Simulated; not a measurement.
The cell is COD entry 9008631, as deposited and not checked against the literature; nothing was relaxed.

Below is the log of a run of the program.

```
Eu: projections on atomic orbitals take those of the free atom 1s2 2s2 2p6 3s2 3p6 3d10 4s2 4p6 4d10 4f7 5s2 5p6 5d0 6s2, of charge +0.00 (hamiltonian.pseudopotentials.projection_atoms)
N: projections on atomic orbitals take those of the free atom 1s2 2s2 2p3, of charge +0.00 (hamiltonian.pseudopotentials.projection_atoms)
LAPW: plane waves up to 9.174 Å⁻¹, error target 5.0e-4 eV per atom; small_component_spin mean_spin; N in spheres of 1.029 Å, 7 of its electrons in bands, Dirac shells []; Eu in spheres of 1.478 Å, 35 of its electrons in bands, Dirac shells []
Engine: dft
Pseudopotentials: kind: all_electron
Pseudopotential: Eu, LAPW, valence charge 35, Koelling and Harmon's equation, gaussian nucleus
Pseudopotential: N, LAPW, valence charge 7, Koelling and Harmon's equation, gaussian nucleus
Functional definition: PBE
  parameter kappa = 0.804
  parameter beta = 0.06672455060314922
  exchange = pbe_x(kappa = kappa, mu = beta*pi^2/3)
  correlation = pbe_c(beta = beta)
Crystal: 2 atoms, lattice volume = 31.513 Å³
Basis set: ecut = 320.66723233518786 eV, 411 PW (Γ), exchange–correlation at level 2
Bands: 30, of which v1, the nominal top of the filled ones, is band 21 counted from 1 (20 counted from 0)
Symmetry: 48 space group operations
Space group: Fm-3m (ITA 225), of the structure as read, at distance tolerance 3.2e-5 Å
Magnetic group: BNS 225.116 (UNI 1618), of the structure as read, at distance tolerance 3.2e-5 Å
k-points: 56 of 1331
Non-local potential: Eu, projectors of the file, none
Non-local potential: N, projectors of the file, none
Initial density: superposition of atomic densities (chi_scale 0.1, normalization cell)
Starting moments: Σ|m| = 7 μB on 1 of 2 sites
Initial wavefunctions: plane waves of lowest kinetic energy (no species holds an atomic orbital)
Functional: x = pbe(κ = 0.804, μ = 0.2195149727645171), c = pbe(β = 0.06672455060314922)
iter 1 solved again at ethr=1.24e-2 eV; its pass at ethr=1.00e-1 eV (dr2=5.21e0 eV) is discarded
SCF iter   1: F=—  HF=-296561.819347 eV  |F-HF|=—  |Δ(HF+E_count)|=         —  Δρ=6.10e-2 (↑6.10e-2 ↓4.25e-2)  dr2=5.21e0  dr2_m=3.57e-2  M=6.877 μB ∫|m|=6.878 μB  β_m=0.30  ethr=1.24e-2  ⟨swp⟩=2.0  Hψ=20806  notcnv=0
Mixer restart at iter 1: flushing history
preconditioner: auto → Kerker (q_TF=auto, 2.862 Å⁻¹)  [metal: Δε(μ)=0.008 eV  Ē_g=12.728 eV  σ=0.030 eV  W_gap=0.07  n_scr=14 (ndim 8)  ℏωp=29.6 eV  f_vac=0.000  D(μ)=5.64/eV (n_scr^D=112)]
spin=Collinear: Kerker preconditioning applied to the charge; magnetization (m = ρ↑ − ρ↓) channel mixes plain (no charge-response kernel on spin).
SCF iter   2: F=—  HF=-296562.621997 eV  |F-HF|=—  |Δ(HF+E_count)|=   8.03e-1  Δρ=3.81e-2 (↑2.21e-2 ↓3.81e-2)  dr2=1.33e0  dr2_m=1.01e-1  M=6.070 μB ∫|m|=6.722 μB  β_m=0.35  ethr=1.24e-2  ⟨swp⟩=2.0  Hψ=9636  notcnv=0
SCF iter   3: F=—  HF=-296562.887594 eV  |F-HF|=—  |Δ(HF+E_count)|=   2.66e-1  Δρ=2.50e-2 (↑1.43e-2 ↓2.50e-2)  dr2=5.65e-1  dr2_m=4.51e-2  M=6.002 μB ∫|m|=6.776 μB  β_m=0.59  ethr=3.17e-3  ⟨swp⟩=2.0  Hψ=10005  notcnv=0
SCF iter   4: F=—  HF=-296563.310474 eV  |F-HF|=—  |Δ(HF+E_count)|=         —  Δρ=7.67e-3 (↑5.82e-3 ↓7.67e-3)  dr2=1.00e-1  dr2_m=4.88e-4  M=6.000 μB ∫|m|=6.823 μB  β_m=0.58  ethr=1.34e-3  ⟨swp⟩=2.0  Hψ=10420  notcnv=0
the basis was enlarged: its passes take 3.2 MiB over the memory plan, 2 of 2 planned eigensolver slots
SCF iter   5: F=—  HF=-296563.323378 eV  |F-HF|=—  |Δ(HF+E_count)|=         —  Δρ=4.83e-3 (↑4.83e-3 ↓4.10e-3)  dr2=4.30e-2  dr2_m=1.72e-4  M=6.000 μB ∫|m|=6.794 μB  β_m=0.58  ethr=2.38e-4  ⟨swp⟩=2.0  Hψ=10517  notcnv=0
Mixer restart at iter 5: flushing history
SCF iter   6: F=—  HF=-296563.345014 eV  |F-HF|=—  |Δ(HF+E_count)|=   2.16e-2  Δρ=3.01e-3 (↑2.71e-3 ↓3.01e-3)  dr2=1.76e-2  dr2_m=2.96e-5  M=6.000 μB ∫|m|=6.810 μB  β_m=0.59  ethr=1.02e-4  ⟨swp⟩=2.0  Hψ=10340  notcnv=0
SCF iter   7: F=—  HF=-296563.346767 eV  |F-HF|=—  |Δ(HF+E_count)|=   1.75e-3  Δρ=2.98e-3 (↑2.98e-3 ↓2.31e-3)  dr2=1.59e-2  dr2_m=7.13e-5  M=6.000 μB ∫|m|=6.791 μB  β_m=0.50  ethr=4.18e-5  ⟨swp⟩=2.0  Hψ=9962  notcnv=0
SCF iter   8: F=—  HF=-296563.353424 eV  |F-HF|=—  |Δ(HF+E_count)|=   6.66e-3  Δρ=9.52e-4 (↑9.52e-4 ↓8.05e-4)  dr2=1.73e-3  dr2_m=3.96e-6  M=6.000 μB ∫|m|=6.795 μB  β_m=0.58  ethr=3.79e-5  ⟨swp⟩=2.0  Hψ=9862  notcnv=0
iter 9 solved again at ethr=3.78e-7 eV; its pass at ethr=4.13e-6 eV (dr2=1.59e-4 eV) is discarded
SCF iter   9: F=—  HF=-296563.353631 eV  |F-HF|=—  |Δ(HF+E_count)|=   2.07e-4  Δρ=3.11e-4 (↑2.80e-4 ↓3.11e-4)  dr2=1.59e-4  dr2_m=9.27e-7  M=6.000 μB ∫|m|=6.794 μB  β_m=0.79  ethr=3.78e-7  ⟨swp⟩=2.0  Hψ=16189  notcnv=0
SCF iter  10: F=—  HF=-296563.353767 eV  |F-HF|=—  |Δ(HF+E_count)|=   1.36e-4  Δρ=1.04e-4 (↑1.04e-4 ↓9.29e-5)  dr2=1.40e-5  dr2_m=4.39e-7  M=6.000 μB ∫|m|=6.793 μB  β_m=0.90  ethr=3.78e-7  ⟨swp⟩=2.0  Hψ=9760  notcnv=0
SCF iter  11: F=—  HF=-296563.353795 eV  |F-HF|=—  |Δ(HF+E_count)|=   2.82e-5  Δρ=5.26e-5 (↑5.26e-5 ↓1.59e-5)  dr2=1.77e-6  dr2_m=1.55e-7  M=6.000 μB ∫|m|=6.793 μB  β_m=0.95  ethr=3.32e-8  ⟨swp⟩=2.5  Hψ=9854  notcnv=0
SCF iter  12: F=—  HF=-296563.353798 eV  |F-HF|=—  |Δ(HF+E_count)|=   3.07e-6  Δρ=7.78e-6 (↑5.44e-6 ↓7.78e-6)  dr2=2.55e-8  dr2_m=8.71e-9  M=6.000 μB ∫|m|=6.794 μB  β_m=0.97  ethr=4.22e-9  ⟨swp⟩=2.7  Hψ=9944  notcnv=0
SCF iter  13: F=—  HF=-296563.353798 eV  |F-HF|=—  |Δ(HF+E_count)|=   3.22e-8  Δρ=3.63e-6 (↑3.63e-6 ↓1.44e-6)  dr2=4.17e-9  dr2_m=1.43e-9  M=6.000 μB ∫|m|=6.794 μB  β_m=0.95  ethr=6.08e-11  ⟨swp⟩=2.5  Hψ=9971  notcnv=0
SCF iter  14: F=-296563.353798 eV  HF=-296563.353798 eV  |F-HF|=8.44e-9  |Δ(HF+E_count)|=   3.05e-8  Δρ=1.02e-6 (↑1.02e-6 ↓8.95e-7)  dr2=5.28e-10  dr2_m=1.56e-10  M=6.000 μB ∫|m|=6.794 μB  ethr=9.93e-12  ⟨swp⟩=3.0  Hψ=10319  notcnv=0
SCF 1 converged in 14 iterations: F = -296563.353798 eV  dr2 = 5.28e-10
NSCF: frozen V_eff on 99 k-points
SCF converged after 14 iterations
Magnetization: 6.0000 μB (24.0000 up, 18.0000 down)
Absolute magnetization: 6.7938 μB (∫|ρ↑−ρ↓|)
Spin contamination: 0.2285 ħ² per cell (⟨S²⟩ above its minimum at these occupations)
Per-site moments (μB) at R_I (Å): [(6.3008839808042545, 1.4775308601158508), (-0.3780610997168439, 1.0294691025269382)]
Free energy (F): -296563.353798 eV
Harris-Foulkes:  -296563.353798 eV  (|F-HF|=8.44e-9)
Internal energy: -296563.344362 eV  (E = F + TS)
E sigma→0 (E₀):  -296563.349080 eV
Entropy (-TS):   -0.009436 eV (-4.718 meV/atom)
Fermi energy:    15.944376 eV
--- Per-component energies (eV) ---
  E_band       = -3817.408635
  E_kinetic    = 321374.844626
  E_xc         = -6805.483171
  E_electrostatic = -611132.705817  (all electrons and nuclei)
  E_smearing   = -0.009436  (= −TS)
  E_closure    = 0.000000  (closes the sum)
  E_atoms      = -296542.756447  (free atoms, spherical and without spin; not in F)
  Σ components = -296563.353798   (vs F -296563.353798, Δ=0.00e0)
  Basis errors (estimates in eV, not in F): energy 1.2e-4 per atom: plane waves 9.6e-5 (5.5e-5 summed), levels above the bands 7.4e-83, relativity 9.1e-8, radial functions 2.4e-5, core shells 9.7e-11; eigenvalues (radial functions only) 1.5e-6; not estimated: angular momenta, meshes, grids; target (lapw.basis_error) 5.0e-4; muffin-tin radii N 1.029 Å, Eu 1.478 Å
--- Forces (eV/Å), atoms counted from 1 ---
  atom   1  Eu     0.00000000    -0.00000000     0.00000000
  atom   2  N      0.00000000    -0.00000000     0.00000000
  max |Σ_I F_I| component: 2.83e-30 eV/Å
--- Stress (GPa, compression-positive) ---
        2.209132       0.000000      -0.000000
        0.000000       2.209132      -0.000000
       -0.000000      -0.000000       2.209132
  P = ⅓ Tr σ = 2.2091 GPa (22.091 kbar)
--- Band table (eV; the first three rows and the last of 112) ---
  k-point 0 ↑: bands = ["-358.8944", "-329.3934", "-240.6796", "-240.6796", "-240.6796", "-117.1847", "-117.1847", "-117.1847", "-117.1766", "-117.1766", "-24.5644", "-2.6801", "-2.6801", "-2.6801", "3.5578", "14.6564", "14.6564", "14.6564", "15.3672", "15.6594", "15.6594", "15.6594", "17.3741", "17.3741", "17.3741", "19.2254", "19.2254", "19.2254", "19.8669", "21.4324"]
  k-point 1 ↑: bands = ["-358.8944", "-329.3934", "-240.6796", "-240.6796", "-240.6796", "-117.1847", "-117.1847", "-117.1847", "-117.1766", "-117.1766", "-24.5553", "-2.8154", "-2.6885", "-2.6885", "3.7207", "14.5092", "14.6230", "14.6230", "15.3717", "15.6368", "15.6368", "15.6600", "16.9154", "17.0672", "17.0672", "19.3679", "19.4665", "19.4665", "20.4036", "21.8988"]
  k-point 2 ↑: bands = ["-358.8944", "-329.3934", "-240.6796", "-240.6796", "-240.6796", "-117.1847", "-117.1847", "-117.1847", "-117.1766", "-117.1766", "-24.5309", "-3.1505", "-2.7107", "-2.7107", "4.1325", "14.0478", "14.5162", "14.5162", "15.3880", "15.5842", "15.5842", "15.6617", "16.2721", "16.4986", "16.4986", "19.6548", "20.0823", "20.0823", "21.5165", "23.0028"]
  k-point 55 ↓: bands = ["-359.1303", "-324.1810", "-235.4866", "-235.4866", "-235.4866", "-112.1224", "-112.1224", "-111.9536", "-111.9535", "-111.9535", "-21.6068", "-1.5593", "-1.5055", "-1.1827", "4.1189", "13.8164", "14.9673", "15.0833", "19.2111", "19.5311", "20.0198", "20.0411", "20.1233", "20.2534", "20.2817", "21.2250", "21.8029", "24.4801", "25.6602", "26.5029"]
--- Löwdin populations: 2 sites ---
  site symbol       q [e]    m [muB]
     0     Eu     62.4803     6.4496
     1      N      7.4832    -0.4644
  spilling = 0.000522 (of n_electrons = 70.000000)
```

The cell and starting positions:

```
CELL_PARAMETERS angstrom
0.00000 2.50700 2.50700
2.50700 0.00000 2.50700
2.50700 2.50700 0.00000
ATOMIC_POSITIONS crystal
Eu 0.00000 0.00000 0.00000
N 0.50000 0.50000 0.50000
```

Parts of the input that the log doesn't repeat:

```yaml
  band_path:
    path:
      - [0.0, 0.0, 0.0]
      - [0.5, 0.0, 0.5]
      - [0.625, 0.25, 0.625]
      - [0.375, 0.375, 0.75]
      - [0.0, 0.0, 0.0]
      - [0.5, 0.5, 0.5]
      - [0.5, 0.25, 0.75]
      - [0.5, 0.0, 0.5]
    npoints: 14
output:
  forces: true
  stress: true
  eigenvalues: true
  populations: true
  dos: { projected: true, de: 0.2, e_range: [-14, 8] }
```

**Question.** Write the input that produced this log.

**Answer.** 
```yaml
crystal:
  lattice:
    - [0.0, 2.507, 2.507]
    - [2.507, 0.0, 2.507]
    - [2.507, 2.507, 0.0]
  atoms:
    - { symbol: Eu, position: [0.0, 0.0, 0.0], spin: 7.0 }
    - { symbol: "N", position: [0.5, 0.5, 0.5] }
magnetization:
  spin_polarized: true
kpoints:
  mp_grid: { grid: [11, 11, 11] }
  band_path:
    path:
      - [0.0, 0.0, 0.0]
      - [0.5, 0.0, 0.5]
      - [0.625, 0.25, 0.625]
      - [0.375, 0.375, 0.75]
      - [0.0, 0.0, 0.0]
      - [0.5, 0.5, 0.5]
      - [0.5, 0.25, 0.75]
      - [0.5, 0.0, 0.5]
    npoints: 14
scf:
  occupations: { method: fermi_dirac, width: 0.03 }
hamiltonian:
  xc: pbe
  pseudopotentials: { kind: all_electron, lapw: { basis_error: 0.0005 } }
output:
  forces: true
  stress: true
  eigenvalues: true
  populations: true
  dos: { projected: true, de: 0.2, e_range: [-14, 8] }
```
This is the input that was run; digits and keys that the log doesn't show could differ in an equivalent one.

The run behind this (2 atoms in its input) took 74 s of wall time on one thread of Arm Neoverse V2, with a peak memory of 0.56 GiB. Launch command: `dft run input.yaml --threads 1 --pin off --max-ram 3072MiB --backend cpu --events-out ev --progress --plain --runs-dir out`. The host was shared, and the program was a development build.
